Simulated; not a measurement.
# CuRhO2: energy against volume

The task, for CuRhO2: follow energy and moments against volume.

Computed with an electronic-structure code (DFT PBE, scalar-relativistic, plane waves, PAW, unless a step's input says otherwise).

### Step 1. Starting point

It takes space group R-3m (No. 166, trigonal). The conventional cell has a = 3.075 Å, b = 3.075 Å, c = 17.165 Å, α = 90.00°, β = 90.00°, γ = 120.00°. Around Cu (site symmetry -3m) lie 2 O at 1.91 Å. Rh (site symmetry -3m) has 6 O at 2.02 Å as nearest neighbours. O (site symmetry 3m) has 1 Cu at 1.91 Å and 3 Rh at 2.02 Å as nearest neighbours.

Structure file:

```cif
data_structure
_symmetry_space_group_name_H-M 'R-3m:H'
_symmetry_Int_Tables_number 166
_cell_length_a 3.0750
_cell_length_b 3.0750
_cell_length_c 17.1650
_cell_angle_alpha 90.000
_cell_angle_beta 90.000
_cell_angle_gamma 120.000
_cell_volume 140.56
loop_
_atom_site_label
_atom_site_type_symbol
_atom_site_symmetry_multiplicity
_atom_site_Wyckoff_symbol
_atom_site_fract_x
_atom_site_fract_y
_atom_site_fract_z
_atom_site_occupancy
Cu1 Cu 3 a 0.00000 0.00000 0.00000 1
Rh1 Rh 3 b 0.33333 0.66667 0.16667 1
O1 O 6 c 0.00000 0.00000 0.11100 1
```

The structure comes from the Crystallography Open Database; it is used as listed.

### Step 2. The base run, which the others are set against

input.yaml

```yaml
crystal:
  lattice:
    - [1.5375004078, 0.8876762743, 5.72167]
    - [-1.5375004078, 0.8876762743, 5.72167]
    - [0.0, -1.7753525486, 5.72167]
  atoms:
    - { symbol: Cu, position: [0.0, 0.0, 0.0] }
    - { symbol: Rh, position: [0.5, 0.5, 0.5] }
    - { symbol: O, position: [0.111, 0.111, 0.111] }
    - { symbol: O, position: [0.889, 0.889, 0.889] }
basis:
  ecutwfc: 420
kpoints:
  mp_grid: { grid: [12, 12, 12] }
hamiltonian:
  xc: pbe
scf:
  occupations: { method: gaussian, width: 0.02 }
output:
  forces: true
  stress: true
  eigenvalues: true
  populations: true
```

It was run beforehand and gave: -3540.0870 eV/atom at zero smearing, pressure 6.72 GPa, largest force 1.495 eV/Å, gap on the mesh 0.73 eV, in 8 SCF cycles and 12 s.

### Step 3. V/V0 = 1.06, start: large parallel starting moments

input.yaml

```yaml
crystal:
  lattice:
    - [1.5676551303, 0.9050861114, 5.8338880977]
    - [-1.5676551303, 0.9050861114, 5.8338880977]
    - [0.0, -1.8101722229, 5.8338880977]
  atoms:
    - { symbol: Cu, position: [0.0, 0.0, 0.0], spin: 2.5 }
    - { symbol: Rh, position: [0.5, 0.5, 0.5], spin: 2.5 }
    - { symbol: O, position: [0.111, 0.111, 0.111] }
    - { symbol: O, position: [0.889, 0.889, 0.889] }
basis:
  ecutwfc: 420
kpoints:
  mp_grid: { grid: [12, 12, 12] }
hamiltonian:
  xc: pbe
scf:
  occupations: { method: gaussian, width: 0.02 }
output:
  forces: true
  stress: true
  eigenvalues: true
  populations: true
magnetization:
  spin_polarized: true
```

The run is started by

```console
dft run input.yaml --threads 1 --pin off --max-ram 2560MiB --backend cpu --events-out ev --progress --plain --runs-dir out
```

Output, shortened:

```text
Warning: where an SCF of this run starts from atoms to list the orders of its open shells, Cu (site 0, from 0) starts with 1.00 μB on its 4s shell, in the place of the 2.50 μB that the deck gives it: its open shells can hold no more by Hund's first rule. To start from spheres of the given [...]
Warning: RAYON_NUM_THREADS=1 ignored (pool sized by the plan → 1); use --threads N
[...]
Pseudopotentials: kind: paw
Pseudopotential: Cu, paw, valence charge 19, recommended cutoff 420 eV (normal), Cu.paw
Pseudopotential: Rh, paw, valence charge 17, recommended cutoff 420 eV (normal), Rh.paw
Pseudopotential: O, paw, valence charge 6, recommended cutoff 420 eV (normal), O.paw
Functional definition: PBE
[...]
Crystal: 4 atoms, lattice volume = 49.665 Å³
Basis set: ecut = 420 eV, 985 PW (Γ), FFT grids on a1−a3, a2−a3, a3, exchange–correlation on 48×48×90 points (8 copies of the dense FFT grid, shifted against one another)
Bands: 32, of which v1, the nominal top of the filled ones, is band 24 counted from 1 (23 counted from 0)
Symmetry: 12 space group operations
Space group: R-3m (ITA 166), of the structure as read, at distance tolerance 3.7e-5 Å
Magnetic group: BNS 166.97 (UNI 1327), of the structure as read, at distance tolerance 3.7e-5 Å
k-points: 189 of 1728
[...]
Starting moments: Σ|m| = 5 μB on 2 of 4 sites
[...]
SCF iter   1: F=—  HF=-14161.669701 eV  |F-HF|=—  |Δ(HF+E_count)|=         —  Δρ=1.04e-1 (↑1.04e-1 ↓7.76e-2)  dr2=1.32e1  dr2_m=1.51e0  M=0.423 μB ∫|m|=0.581 μB  β_m=0.30  ethr=3.10e-3  ⟨swp⟩=5.7  Hψ=46619  notcnv=0
[...]
spin=Collinear: Kerker preconditioning applied to the charge; magnetization (m = ρ↑ − ρ↓) channel mixes plain (no charge-response kernel on spin).
[...]
SCF iter  16: F=-14160.368586 eV  HF=-14160.368586 eV  |F-HF|=8.00e-11  |Δ(HF+E_count)|=   1.06e-9  Δρ=3.63e-7 (↑3.38e-7 ↓3.63e-7)  dr2=1.99e-10  dr2_m=6.75e-13  M=0.000 μB ∫|m|=0.000 μB  ethr=5.99e-12  ⟨swp⟩=2.4  Hψ=22973  notcnv=0
[...]
WARN: the starting moments were not kept: the SCF closed with an absolute magnetisation of 7.4e-7 μB, where they sum to 5 μB in size (2 sites). That is at most 0.1 of that sum. Measured as dr2_m measures the in/out step, that magnetisation stands 2.4e-13 eV from none, at or under the [...]
SCF converged after 16 iterations
Magnetization: 0.0000 μB (24.0000 up, 24.0000 down)
Absolute magnetization: 0.0000 μB (∫|ρ↑−ρ↓|, with the PAW one-centre terms)
Spin contamination: 0.0000 ħ² per cell (⟨S²⟩ above its minimum at these occupations)
Per-site moments (μB) at R_I (Å): [(-2.1830450887347375e-7, 0.801357453820316), (-5.809885703010495e-8, 0.8479764701481817), (7.080001043111293e-8, 0.8013574538203162), (7.080001044042657e-8, 0.801357453820316)]
Free energy (F): -14160.368586 eV
[...]
E sigma→0 (E₀):  -14160.368586 eV
Fermi energy:    11.743980 eV
[...]
--- Forces (eV/Å), atoms counted from 1 ---
  atom   1  Cu     0.00000000     0.00000000     0.00000000
  atom   2  Rh     0.00000000    -0.00000000    -0.00000000
  atom   3  O      0.00000000     0.00000000    -1.07496830
  atom   4  O     -0.00000000    -0.00000000     1.07496830
[...]
--- Stress (GPa, compression-positive) ---
       -0.799083      -0.000000      -0.000000
       -0.000000      -0.799083       0.000000
       -0.000000       0.000000      -9.806947
  P = ⅓ Tr σ = -3.8017 GPa (-38.017 kbar)
--- Band table (eV; the first three rows and the last of 378) ---
[...]
--- Löwdin populations: 4 sites ---
  site symbol       q [e]    m [muB]
     0     Cu     18.4521    -0.0000
     1     Rh     15.9895    -0.0000
     2      O      6.6999     0.0000
     3      O      6.6999     0.0000
  spilling = 0.003303 (of n_electrons = 48.000000)
```

Run time: 44 s. Hardware: 1 thread of Arm Neoverse V2, shared host; peak memory 0.65 GiB.

Result: -3540.0921 eV/atom at zero smearing, pressure -3.80 GPa, largest force 1.075 eV/Å and a gap of 0.64 eV on the mesh. The moments have vanished. The log warns that the starting moments were lost.

### Step 4. V/V0 = 1.12, start: large parallel starting moments

input.yaml, as its differences from that of step 3:

```diff
@@ -2,5 +2,5 @@
   lattice:
-    - [1.5676551303, 0.9050861114, 5.8338880977]
-    - [-1.5676551303, 0.9050861114, 5.8338880977]
-    - [0.0, -1.8101722229, 5.8338880977]
+    - [1.5966923598, 0.9218507637, 5.9419475455]
+    - [-1.5966923598, 0.9218507637, 5.9419475455]
+    - [0.0, -1.8437015275, 5.9419475455]
   atoms:
```

The run is started by

```console
dft run input.yaml --threads 1 --pin off --max-ram 2560MiB --backend cpu --events-out ev --progress --plain --runs-dir out
```

Output, shortened:

```text
Warning: where an SCF of this run starts from atoms to list the orders of its open shells, Cu (site 0, from 0) starts with 1.00 μB on its 4s shell, in the place of the 2.50 μB that the deck gives it: its open shells can hold no more by Hund's first rule. To start from spheres of the given [...]
Warning: RAYON_NUM_THREADS=1 ignored (pool sized by the plan → 1); use --threads N
[...]
[... 5 set-up lines as earlier in the session ...]
[...]
Crystal: 4 atoms, lattice volume = 52.476 Å³
Basis set: ecut = 420 eV, 1033 PW (Γ), FFT grids on a1−a3, a2−a3, a3, exchange–correlation on 48×48×90 points (8 copies of the dense FFT grid, shifted against one another)
Bands: 32, of which v1, the nominal top of the filled ones, is band 24 counted from 1 (23 counted from 0)
[... 2 set-up lines as earlier in the session ...]
[...]
WARN: the starting moments were not kept: the SCF closed with an absolute magnetisation of 8.5e-7 μB, where they sum to 5 μB in size (2 sites). That is at most 0.1 of that sum. Measured as dr2_m measures the in/out step, that magnetisation stands 3.5e-13 eV from none, at or under the [...]
SCF converged after 16 iterations
Magnetization: 0.0000 μB (24.0000 up, 24.0000 down)
Absolute magnetization: 0.0000 μB (∫|ρ↑−ρ↓|, with the PAW one-centre terms)
Spin contamination: 0.0000 ħ² per cell (⟨S²⟩ above its minimum at these occupations)
Per-site moments (μB) at R_I (Å): [(-2.620636055446229e-7, 0.8162007697187439), (-6.717501087331698e-8, 0.8636832968103508), (8.705290660673907e-8, 0.8162007697187439), (8.705290659055969e-8, 0.816200769718744)]
Free energy (F): -14160.232321 eV
[...]
E sigma→0 (E₀):  -14160.232321 eV
Fermi energy:    10.712006 eV
[...]
--- Forces (eV/Å), atoms counted from 1 ---
  atom   1  Cu     0.00000000     0.00000000     0.00000000
  atom   2  Rh     0.00000000     0.00000000     0.00000000
  atom   3  O      0.00000000     0.00000000    -0.74195429
  atom   4  O      0.00000000    -0.00000000     0.74195429
[...]
--- Stress (GPa, compression-positive) ---
       -8.290324       0.000000       0.000000
        0.000000      -8.290324       0.000000
       -0.000000       0.000000     -17.318817
  P = ⅓ Tr σ = -11.2998 GPa (-112.998 kbar)
--- Band table (eV; the first three rows and the last of 378) ---
[...]
--- Löwdin populations: 4 sites ---
  site symbol       q [e]    m [muB]
     0     Cu     18.4489    -0.0000
     1     Rh     15.9920    -0.0000
     2      O      6.7014     0.0000
     3      O      6.7014     0.0000
  spilling = 0.003254 (of n_electrons = 48.000000)
```

It took 45 s on 1 thread of Arm Neoverse V2, shared host; peak memory 0.67 GiB.

Read-out: -3540.0581 eV/atom at zero smearing, pressure -11.30 GPa, largest force 0.742 eV/Å and a gap of 0.56 eV on the mesh. The moments have vanished. The log warns that the starting moments were lost.

### Step 5. V/V0 = 1.2, start: large parallel starting moments

input.yaml, as its differences from that of step 4:

```diff
@@ -2,5 +2,5 @@
   lattice:
-    - [1.5966923598, 0.9218507637, 5.9419475455]
-    - [-1.5966923598, 0.9218507637, 5.9419475455]
-    - [0.0, -1.8437015275, 5.9419475455]
+    - [1.6338379834, 0.9432967996, 6.0801816555]
+    - [-1.6338379834, 0.9432967996, 6.0801816555]
+    - [0.0, -1.8865935991, 6.0801816555]
   atoms:
```

The run is started by

```console
dft run input.yaml --threads 1 --pin off --max-ram 2560MiB --backend cpu --events-out ev --progress --plain --runs-dir out
```

Output, shortened:

```text
Warning: where an SCF of this run starts from atoms to list the orders of its open shells, Cu (site 0, from 0) starts with 1.00 μB on its 4s shell, in the place of the 2.50 μB that the deck gives it: its open shells can hold no more by Hund's first rule. To start from spheres of the given [...]
Warning: RAYON_NUM_THREADS=1 ignored (pool sized by the plan → 1); use --threads N
[...]
[... 5 set-up lines as earlier in the session ...]
[...]
Crystal: 4 atoms, lattice volume = 56.224 Å³
Basis set: ecut = 420 eV, 1113 PW (Γ), FFT grids on a1−a3, a2−a3, a3, exchange–correlation on 48×48×90 points (8 copies of the dense FFT grid, shifted against one another)
Bands: 32, of which v1, the nominal top of the filled ones, is band 24 counted from 1 (23 counted from 0)
[... 1 set-up line as earlier in the session ...]
Space group: R-3m (ITA 166), of the structure as read, at distance tolerance 3.8e-5 Å
[...]
WARN: the starting moments were not kept: the SCF closed with an absolute magnetisation of 6.8e-7 μB, where they sum to 5 μB in size (2 sites). That is at most 0.1 of that sum. Measured as dr2_m measures the in/out step, that magnetisation stands 2.9e-13 eV from none, at or under the [...]
SCF converged after 15 iterations
Magnetization: 0.0000 μB (24.0000 up, 24.0000 down)
Absolute magnetization: 0.0000 μB (∫|ρ↑−ρ↓|, with the PAW one-centre terms)
Spin contamination: 0.0000 ħ² per cell (⟨S²⟩ above its minimum at these occupations)
Per-site moments (μB) at R_I (Å): [(-2.472562309686326e-7, 0.8351889526536188), (-4.444782663287537e-8, 0.8837761183830051), (2.6063573346886826e-8, 0.8351889526536188), (2.6063573354984488e-8, 0.8351889526536188)]
Free energy (F): -14159.883488 eV
[...]
E sigma→0 (E₀):  -14159.883488 eV
Fermi energy:    9.501110 eV
[...]
--- Forces (eV/Å), atoms counted from 1 ---
  atom   1  Cu     0.00000000     0.00000000     0.00000000
  atom   2  Rh    -0.00000000     0.00000000     0.00000000
  atom   3  O      0.00000000    -0.00000000    -0.40107492
  atom   4  O     -0.00000000     0.00000000     0.40107492
[...]
--- Stress (GPa, compression-positive) ---
      -15.023098      -0.000000      -0.000000
       -0.000000     -15.023098      -0.000000
       -0.000000      -0.000000     -23.960974
  P = ⅓ Tr σ = -18.0024 GPa (-180.024 kbar)
--- Band table (eV; the first three rows and the last of 378) ---
[...]
--- Löwdin populations: 4 sites ---
  site symbol       q [e]    m [muB]
     0     Cu     18.4453    -0.0000
     1     Rh     15.9968    -0.0000
     2      O      6.7020     0.0000
     3      O      6.7020     0.0000
  spilling = 0.003206 (of n_electrons = 48.000000)
```

Wall time 50 s (1 thread of Arm Neoverse V2, shared host); peak memory 0.69 GiB.

This run gives -3539.9709 eV/atom at zero smearing, pressure -18.00 GPa, largest force 0.401 eV/Å and a gap of 0.47 eV on the mesh. The moments have vanished. The log warns that the starting moments were lost.

(Continued in part 2 of 2.)
